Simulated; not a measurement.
CaHg:

```
Hg Ca
1.0
     3.75465    0.00000    0.00000
     0.00000    3.75465    0.00000
     0.00000    0.00000    3.75465
Hg Ca
1 1
Cartesian
  1.8773 1.8773 1.8773
  0.0000 0.0000 0.0000
```

The cell comes from a database or a generator and needn't be the stable form of this composition.

Base run:

```yaml
Program: an electronic-structure code
Functional: LDA
Potentials_or_basis: built-in PAW
Cutoff: 420 eV
Density_cutoff: 1680 eV
k_mesh: 5 × 5 × 5
Occupations: fermi-dirac, width 0.05 eV
Spin: no spin polarisation
```

Its results: band gap on the k mesh none (metal or under the smearing width); pressure -3.5 GPa.

The run is repeated on the same cell with these changes: spin from no spin polarisation to spin-orbit coupling, no magnetisation; potential files from those of the base run to others of the same set. What comes out?

Band gap on the k mesh none (metal or under the smearing width); pressure -4.1 GPa.

Caveats: the PAW data sets come from PBE, with cores solved anew for the run's functional, which leaves a small shift of forces and pressure.

Not every run made on this cell is shown here.

Wall times with 2 atoms in the input: LDA band structure, 2.4 s; LDA band structure with spin-orbit coupling, 13 s. They ran on 2 threads of Intel Xeon at 2.7 GHz. Each time covers all that its run computed. The hosts were shared, and the program was a development build.
